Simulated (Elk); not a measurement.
**AgCl: eigenvalues along the path**

```yaml
crystal:
  lattice:
    - [3.95289, 0.00000, 0.00000]
    - [0.00000, 4.02956, 0.00000]
    - [-0.55279, 0.00000, 5.60933]
  atoms:
    - { symbol: Ag, position: [0.18402, 0.25000, 0.21808] }
    - { symbol: Ag, position: [0.81598, 0.75000, 0.78192] }
    - { symbol: Cl, position: [0.70766, 0.75000, 0.26256] }
    - { symbol: Cl, position: [0.29234, 0.25000, 0.73744] }
```

Atoms are numbered in the order listed.

Structure from Materials Project entry mp-570687 (possibly hypothetical), not relaxed further. The listed cell was then made from it by scaling, straining or moving an atom.

Method: Elk 11.2.3 with local patches, DFT, PBE, all-electron APW+lo, Dirac cores, scalar-relativistic bands.

The runs use a Γ-centred 6×6×5 k mesh, Fermi–Dirac smearing of 0.0136 eV, R·Kmax = 8 on the mean sphere radius, lmax = 10, no spin polarisation; local orbitals for empty d or f shells were added to the species files; no run of a second program bears this one out, and levels, gaps and moments can depend on Elk's basis and start.

Path points, in fractions of the reciprocal vectors: Γ (0.000, 0.000, 0.000), Z (0.000, 0.500, 0.000), D (0.000, 0.500, 0.500), B (0.000, 0.000, 0.500), A (-0.500, 0.000, 0.500), E (-0.500, 0.500, 0.500), C2 (-0.500, 0.500, 0.000). Levels in eV from the valence-band top; bands 9 to 34, counted from the lowest band of the run. The gap is 0.85 eV, indirect from A (-0.5, 0, 0.5) to Γ.

```
# k(1/Å) point b9 b10 b11 b12 b13 b14 b15 b16 b17 b18 b19 b20 b21 b22 b23 b24 b25 b26 b27 b28 b29 b30 b31 b32 b33 b34
0.000 Γ -14.75 -14.32 -3.93 -2.89 -2.82 -2.63 -2.54 -2.44 -2.44 -2.35 -2.26 -2.11 -2.10 -1.89 -1.86 -1.57 -1.55 -1.34 0.85 2.70 8.03 8.15 10.25 10.29 11.12 11.19
0.156 - -14.73 -14.32 -3.91 -3.13 -3.11 -2.82 -2.51 -2.50 -2.43 -2.33 -2.32 -2.10 -2.10 -1.86 -1.63 -1.43 -1.39 -1.32 1.17 2.91 7.88 8.13 9.85 10.04 10.99 11.07
0.312 - -14.67 -14.31 -3.86 -3.60 -3.46 -3.14 -2.97 -2.73 -2.30 -2.28 -2.24 -2.09 -1.96 -1.65 -1.53 -1.34 -1.06 -0.93 1.91 3.47 7.37 8.06 9.20 9.23 10.39 10.59
0.468 - -14.58 -14.31 -4.02 -3.90 -3.70 -3.42 -3.34 -2.95 -2.26 -2.22 -2.15 -2.04 -1.82 -1.56 -1.45 -1.34 -0.64 -0.50 2.80 4.21 6.59 7.96 8.16 8.66 9.55 9.83
0.624 - -14.48 -14.34 -4.28 -4.19 -3.67 -3.60 -3.46 -3.16 -2.24 -2.21 -2.04 -1.98 -1.71 -1.57 -1.38 -1.32 -0.28 -0.19 3.71 4.91 5.83 7.07 7.94 8.26 9.01 9.21
0.780 Z -14.40 -14.40 -4.34 -4.34 -3.68 -3.68 -3.35 -3.35 -2.22 -2.22 -1.98 -1.98 -1.63 -1.63 -1.33 -1.33 -0.11 -0.11 4.58 4.58 6.14 6.14 8.01 8.01 8.90 8.90
0.920 - -14.39 -14.39 -4.40 -4.40 -3.74 -3.74 -3.36 -3.36 -2.20 -2.20 -1.97 -1.97 -1.63 -1.63 -1.15 -1.15 -0.10 -0.10 4.55 4.55 6.12 6.12 7.99 7.99 8.88 8.88
1.060 - -14.38 -14.38 -4.56 -4.56 -3.82 -3.82 -3.40 -3.40 -2.17 -2.17 -1.96 -1.96 -1.62 -1.62 -0.76 -0.76 -0.09 -0.09 4.44 4.44 6.13 6.13 7.86 7.86 8.87 8.87
1.200 - -14.37 -14.37 -4.72 -4.72 -3.86 -3.86 -3.45 -3.45 -2.13 -2.13 -1.97 -1.97 -1.60 -1.60 -0.38 -0.38 -0.07 -0.07 4.30 4.30 6.22 6.22 7.77 7.77 8.75 8.75
1.340 D -14.37 -14.37 -4.78 -4.78 -3.86 -3.86 -3.48 -3.48 -2.11 -2.11 -1.97 -1.97 -1.59 -1.59 -0.22 -0.22 -0.08 -0.08 4.23 4.23 6.27 6.27 7.79 7.79 8.60 8.60
1.496 - -14.39 -14.38 -4.73 -4.65 -3.85 -3.79 -3.49 -3.39 -2.12 -2.11 -2.05 -1.94 -1.64 -1.58 -0.41 -0.26 -0.16 -0.14 3.92 4.56 5.91 6.53 7.94 7.96 8.48 9.04
1.652 - -14.43 -14.41 -4.50 -4.39 -3.73 -3.65 -3.42 -3.22 -2.18 -2.17 -2.12 -1.95 -1.72 -1.58 -0.72 -0.60 -0.43 -0.23 3.63 4.48 6.07 6.64 8.20 8.32 8.81 9.60
1.807 - -14.48 -14.45 -4.20 -4.20 -3.45 -3.41 -3.23 -2.96 -2.31 -2.26 -2.11 -1.97 -1.81 -1.60 -1.14 -1.04 -0.79 -0.47 3.33 4.01 6.74 6.84 8.39 8.66 9.44 10.17
1.963 - -14.52 -14.49 -4.12 -3.95 -3.18 -3.00 -2.94 -2.68 -2.42 -2.32 -2.07 -1.99 -1.93 -1.65 -1.56 -1.43 -1.15 -0.81 3.06 3.63 6.84 7.78 8.55 8.85 10.09 10.22
2.119 B -14.54 -14.50 -4.11 -3.87 -2.97 -2.84 -2.71 -2.66 -2.43 -2.09 -2.07 -2.06 -1.98 -1.97 -1.60 -1.56 -1.34 -1.02 2.95 3.48 6.88 8.34 8.64 9.03 9.57 10.43
2.259 - -14.61 -14.44 -4.14 -3.68 -2.95 -2.84 -2.69 -2.63 -2.44 -2.12 -2.08 -2.05 -2.00 -1.95 -1.71 -1.52 -1.37 -1.04 2.52 3.42 7.06 8.43 8.86 9.25 9.65 10.60
2.399 - -14.68 -14.37 -4.10 -3.31 -2.91 -2.82 -2.63 -2.58 -2.44 -2.21 -2.10 -2.09 -2.00 -1.92 -1.88 -1.51 -1.44 -1.11 1.76 3.12 7.51 8.22 9.63 9.87 9.93 10.88
2.539 - -14.73 -14.33 -4.00 -2.97 -2.85 -2.73 -2.56 -2.54 -2.39 -2.32 -2.21 -2.11 -2.05 -1.91 -1.89 -1.54 -1.51 -1.24 1.11 2.82 7.96 8.08 10.06 10.13 10.96 11.10
2.679 Γ -14.75 -14.32 -3.93 -2.89 -2.82 -2.63 -2.54 -2.44 -2.44 -2.35 -2.26 -2.11 -2.10 -1.89 -1.86 -1.57 -1.55 -1.34 0.85 2.70 8.03 8.15 10.25 10.29 11.12 11.19
2.834 - -14.73 -14.32 -3.97 -3.10 -3.02 -2.81 -2.69 -2.47 -2.46 -2.33 -2.23 -2.02 -1.94 -1.90 -1.79 -1.46 -1.42 -1.23 1.17 2.88 7.71 8.16 9.87 10.16 10.82 11.03
2.989 - -14.67 -14.31 -4.06 -3.49 -3.32 -3.27 -3.00 -2.74 -2.31 -2.28 -2.13 -2.01 -1.88 -1.79 -1.41 -1.25 -1.09 -0.96 1.89 3.37 6.89 8.18 9.12 9.66 10.12 10.69
3.144 - -14.58 -14.31 -4.21 -3.94 -3.69 -3.57 -3.30 -2.99 -2.22 -2.16 -2.04 -1.97 -1.79 -1.78 -0.94 -0.91 -0.72 -0.69 2.75 4.05 5.95 7.86 8.58 8.83 9.36 10.02
3.299 - -14.49 -14.30 -4.46 -4.35 -3.89 -3.75 -3.53 -3.20 -2.17 -2.03 -1.99 -1.88 -1.80 -1.72 -0.58 -0.47 -0.46 -0.40 3.52 4.62 5.37 7.20 8.07 8.30 8.69 9.45
3.454 - -14.42 -14.31 -4.73 -4.56 -3.97 -3.85 -3.68 -3.33 -2.13 -1.95 -1.94 -1.81 -1.80 -1.68 -0.32 -0.27 -0.18 -0.12 3.83 4.61 5.91 6.65 7.53 7.85 8.24 9.08
3.609 A -14.39 -14.31 -4.83 -4.63 -3.98 -3.88 -3.74 -3.38 -2.12 -1.94 -1.91 -1.81 -1.77 -1.67 -0.27 -0.14 -0.10 0.00 3.73 4.78 6.24 6.61 7.34 7.44 8.09 8.94
3.765 - -14.39 -14.31 -4.77 -4.56 -3.96 -3.87 -3.72 -3.37 -2.14 -1.96 -1.91 -1.84 -1.75 -1.67 -0.39 -0.33 -0.19 -0.09 3.89 4.99 6.05 6.11 7.45 7.76 8.27 9.06
3.921 - -14.37 -14.30 -4.58 -4.38 -3.90 -3.81 -3.67 -3.34 -2.18 -2.03 -1.90 -1.87 -1.74 -1.69 -0.80 -0.63 -0.51 -0.27 4.16 4.93 5.91 5.97 7.83 8.05 8.41 9.32
4.077 - -14.35 -14.30 -4.33 -4.12 -3.82 -3.70 -3.58 -3.34 -2.21 -2.12 -1.90 -1.89 -1.74 -1.73 -1.19 -1.10 -0.76 -0.59 4.15 4.39 6.13 6.74 8.05 8.34 8.46 9.36
4.232 - -14.33 -14.30 -4.08 -3.85 -3.79 -3.55 -3.47 -3.40 -2.22 -2.19 -1.91 -1.89 -1.81 -1.75 -1.47 -1.43 -1.01 -0.93 3.98 4.03 6.73 7.54 7.90 8.35 8.70 8.95
4.388 E -14.31 -14.31 -3.90 -3.90 -3.60 -3.60 -3.41 -3.41 -2.22 -2.22 -1.90 -1.90 -1.82 -1.82 -1.55 -1.55 -1.10 -1.10 3.90 3.90 7.37 7.37 8.29 8.29 8.58 8.58
4.574 - -14.32 -14.32 -3.99 -3.99 -3.53 -3.53 -3.45 -3.45 -2.25 -2.25 -1.87 -1.87 -1.82 -1.82 -1.46 -1.46 -1.01 -1.01 3.84 3.84 7.23 7.23 8.13 8.13 9.08 9.08
4.760 - -14.34 -14.34 -4.11 -4.11 -3.68 -3.68 -3.33 -3.33 -2.28 -2.28 -1.90 -1.90 -1.72 -1.72 -1.30 -1.30 -0.81 -0.81 3.81 3.81 7.00 7.00 8.13 8.13 9.37 9.37
4.946 - -14.37 -14.37 -4.22 -4.22 -3.76 -3.76 -3.27 -3.27 -2.27 -2.27 -1.93 -1.93 -1.65 -1.65 -1.24 -1.24 -0.54 -0.54 4.03 4.03 6.67 6.67 8.14 8.14 9.13 9.13
5.132 - -14.39 -14.39 -4.31 -4.31 -3.73 -3.73 -3.31 -3.31 -2.23 -2.23 -1.96 -1.96 -1.63 -1.63 -1.30 -1.30 -0.25 -0.25 4.40 4.40 6.30 6.30 8.06 8.06 8.97 8.97
5.318 Z -14.40 -14.40 -4.34 -4.34 -3.68 -3.68 -3.35 -3.35 -2.22 -2.22 -1.98 -1.98 -1.63 -1.63 -1.33 -1.33 -0.11 -0.11 4.58 4.58 6.14 6.14 8.01 8.01 8.90 8.90
5.477 - -14.39 -14.39 -4.29 -4.29 -3.66 -3.66 -3.31 -3.31 -2.23 -2.23 -1.97 -1.97 -1.64 -1.64 -1.36 -1.36 -0.28 -0.28 4.40 4.40 6.30 6.30 8.00 8.00 9.13 9.13
5.637 - -14.37 -14.37 -4.18 -4.18 -3.57 -3.57 -3.20 -3.20 -2.28 -2.28 -1.95 -1.95 -1.69 -1.69 -1.45 -1.45 -0.66 -0.66 3.86 3.86 6.81 6.81 8.08 8.08 9.56 9.56
5.797 - -14.36 -14.36 -4.05 -4.05 -3.38 -3.38 -3.06 -3.06 -2.36 -2.36 -1.94 -1.94 -1.79 -1.79 -1.55 -1.55 -1.06 -1.06 3.20 3.20 7.28 7.28 8.37 8.37 10.02 10.02
5.957 - -14.34 -14.34 -3.95 -3.95 -3.16 -3.16 -2.92 -2.92 -2.46 -2.46 -1.97 -1.97 -1.85 -1.85 -1.66 -1.66 -1.35 -1.35 2.70 2.70 7.45 7.45 8.69 8.69 10.46 10.46
6.116 C2 -14.34 -14.34 -3.91 -3.91 -3.05 -3.05 -2.85 -2.85 -2.52 -2.52 -2.00 -2.00 -1.85 -1.85 -1.71 -1.71 -1.45 -1.45 2.52 2.52 7.48 7.48 8.79 8.79 10.64 10.64
```

The Elk run behind this (4 atoms in its input) took 78 s on one thread of AMD EPYC 9B45 (Zen 5). The command was `OMP_NUM_THREADS=1 elk`. The host was shared with other jobs.
